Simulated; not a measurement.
**Calculated quadrupolar parameters for MgSe2O5**

The cell is a Materials Project structure (computed, not necessarily an observed phase) whose atoms were relaxed with PBE, the cell held.

```cif
data_MgSe2O5
_symmetry_space_group_name_H-M 'Pbcn'
_symmetry_Int_Tables_number 60
_cell_length_a 6.8256
_cell_length_b 10.3952
_cell_length_c 6.0184
_cell_angle_alpha 90.000
_cell_angle_beta 90.000
_cell_angle_gamma 90.000
loop_
_atom_site_label
_atom_site_type_symbol
_atom_site_symmetry_multiplicity
_atom_site_Wyckoff_symbol
_atom_site_fract_x
_atom_site_fract_y
_atom_site_fract_z
Mg Mg 4 c 0.0000 0.5599 0.7500
Se Se 8 d 0.1338 0.8450 0.5279
O13 O 4 c 0.5000 0.5665 0.2500
O17 O 8 d 0.1950 0.7069 0.6577
O25 O 8 d 0.3447 0.0677 0.0474
```

One atom of each set is listed.

Level of theory: DFT, PBE, plane waves and PAW, scalar-relativistic, 420 eV cutoff, Γ-centred 3×2×4 k-points, Fermi–Dirac smearing 0.02 eV.

C_Q = eQV_zz/h, which is 24.18 MHz for Q = 1 b and V_zz = 10²¹ V/m²; η = (V_xx − V_yy)/V_zz.

Mg-25: I = 5/2, Q = 199.4 mb; O-17: I = 5/2, Q = -25.58 mb. Nuclear quadrupole moments: year-2017 set (Pyykkö).

```csv
site,atoms,first shell,V_zz (10²¹ V/m²),η,C_Q (MHz)
Mg,4,6 O at 2.08–2.10 Å,-0.61,0.09,-2.93
Se,8,3 O at 1.69–1.86 Å,-33.7,0.46,–
O13,4,"2 Se at 1.86 Å, angle 121°",13.60,0.91,-8.41
O17,8,"1 Se at 1.69 Å, 1 Mg at 2.10 Å, angle 126°; also 1 Se at 2.57 Å",13.43,0.04,-8.31
O25,8,"1 Se at 1.71 Å, 2 Mg at 2.08–2.09 Å",13.95,0.24,-8.63
```

At O17 V_zz points along the shorter of its two bonds, to Se (within 2°). At O25 V_zz points along its shortest bond, to Se (within 2°).

Se has no stable isotope with a ground-state quadrupole moment in the table, so no C_Q is given.

The run behind this (32 atoms in its input) took 3.7 min of wall time on one thread of Intel Xeon Platinum 8488C (Sapphire Rapids), with a peak memory of 1.3 GiB. Launch command: `dft run input.yaml --threads 1 --pin off --max-ram 3072MiB --backend cpu --events-out ev --progress --plain --runs-dir out`. The host was shared, and the program was a development build.
